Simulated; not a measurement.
Working through a relaxation of the ions of AlP, space group F-43m

Computed with an electronic-structure code through its Python package.

At the Python prompt:
```pycon
>>> import dft as az
>>> import numpy as np
>>> vectors = np.array([
...     [0.0, 2.7255, 2.7255],
...     [2.7255, 0.0, 2.7255],
...     [2.7255, 2.7255, 0.0],
... ])
>>> crystal = (
...     az.Lattice.of(vectors)
...     .atom("Al", [0.0, 0.0, 0.0])
...     .atom("P", [0.25, 0.25, 0.25])
... )
>>> # push one atom off its site
>>> calc = (
...     crystal.move(1, to=[0.277518, 0.277518, 0.222482]).calculation()
...     .functional("revpbe")
...     .pseudopotentials("nc")
...     .accuracy("low")
...     .kpoints(5, center="monkhorst-pack")
...     .occupations(az.OccupationsMethod.FIXED)
...     .mixing("anderson", preconditioner="resta")
...     .eigensolver("auto", mixed_precision=False)
...     .scf(extra_bands=4)
...     .relax()
... )
>>> steps = []
>>> def collect(event):
...     if event["event"] == "relax_step":
...         steps.append(event["data"])
...
>>> out = calc.session().plan().execute(on_event=collect)
DeckWarning: basis.ecutwfc = 598.650497 eV, auto-derived from the records' recommended cutoffs: set by P (normal level)
>>> summary = out.report
>>> summary["free_energy_ev"]
-357.5878580477763
>>> out.unlabelled_reasons
>>> summary["n_kpoints"], summary["n_symmetry_ops"], summary["n_pw"]
(27, 4, 1363)
>>> print("step   energy (eV)     max comp. (eV/A)  SCF")
step   energy (eV)     max comp. (eV/A)  SCF
>>> for s in steps:
...     print(f"{s['step']:4d} {s['lagrangian_ev']:15.5f} {s['allowed_force_max_ev_ang']:12.4f} {s['n_scf']:5d}")
...
   1      -357.47122       1.5404     7
   2      -357.57122       0.5888     5
   3      -357.58786       0.0027     4
   4      -357.58786       0.0021     3
>>> first, last = steps[0], steps[-1]
>>> symbols = [site.symbol for site in out.lattice.sites]
>>> print(f"energy gained {first['lagrangian_ev'] - last['lagrangian_ev']:.4f} eV in {len(steps) - 1} steps")
energy gained 0.1166 eV in 3 steps
>>> print("atom   start x y z (A)              end x y z (A)")
atom   start x y z (A)              end x y z (A)
>>> for symbol, a, b in zip(symbols, first["positions_ang"], last["positions_ang"]):
...     print(f"{symbol:3s}", " ".join(f"{v:8.4f}" for v in a), "  ", " ".join(f"{v:8.4f}" for v in b))
...
Al    0.0000   0.0000   0.0000     -0.0000  -0.0000   0.0749
P     1.3627   1.3627   1.5128      1.3627   1.3627   1.4379
>>> moved = np.linalg.norm(np.array(last["positions_ang"]) - np.array(first["positions_ang"]), axis=1)
>>> print("displacement by atom (A):", " ".join(f"{s}:{d:.3f}" for s, d in zip(symbols, moved)))
displacement by atom (A): Al:0.075 P:0.075
>>> print(f"free energy      {summary['free_energy_ev']:.5f} eV")
free energy      -357.58786 eV
>>> print(f"per atom         {summary['free_energy_ev'] / len(out.lattice.sites):.5f} eV")
per atom         -178.79393 eV
>>> print(f"SCF iterations   {summary['n_iterations']}  (converged: {summary['converged']})")
SCF iterations   3  (converged: True)
>>> print(calc.to_yaml())
crystal:
  lattice:
    - [0.0, 2.7255, 2.7255]
    - [2.7255, 0.0, 2.7255]
    - [2.7255, 2.7255, 0.0]
  atoms:
    - { symbol: Al, position: [0.0, 0.0, 0.0] }
    - { symbol: P, position: [0.277518, 0.277518, 0.222482] }
accuracy: low
kpoints:
  mp_grid:
    grid: [5, 5, 5]
    shift: [0.0, 0.0, 0.0]
hamiltonian:
  xc: revpbe
  pseudopotentials:
    kind: nc
scf:
  n_extra_bands: 4
  mixing:
    algorithm: anderson
    preconditioner: resta
  occupations:
    method: fixed
  eigensolver:
    kind: auto
    mixed_precision: false
relax: {}
>>> used = summary["setup"]
>>> print("cutoffs (eV):", used["ecut_ev"], used["ecutrho_ev"], " FFT grid:", used["fft_dense"])
cutoffs (eV): 598.650497 1795.9514909999998  FFT grid: [30, 30, 30]
>>> print("cell volume {:.3f} A^3, {} symmetry operations".format(used["cell_volume_ang3"], used["n_sym_ops"]))
cell volume 40.492 A^3, 4 symmetry operations
```

What to keep in mind:
- These settings explore the input space; cutoff and mesh may be short of convergence.
- Such functionals run on norm-conserving files made under PBE, which can move pressures by some GPa.
- Energies along a relaxation are free energies. A last row that repeats the one before re-solves the same geometry more tightly.
- Of the deposited cell: the entry's cell lengths or inner coordinates differ somewhat from later room-temperature determinations.
- The starting cell is as deposited in a crystallographic database; the results hold for this polymorph, which needn't be the stable one.
- Warnings are shown shortened and without file and line.
- Finished in 4.4 s on 1 thread of Arm Neoverse V2 (shared host), peak memory 0.32 GiB.

(Lines on the test bed's own set-up are left out of the output.)
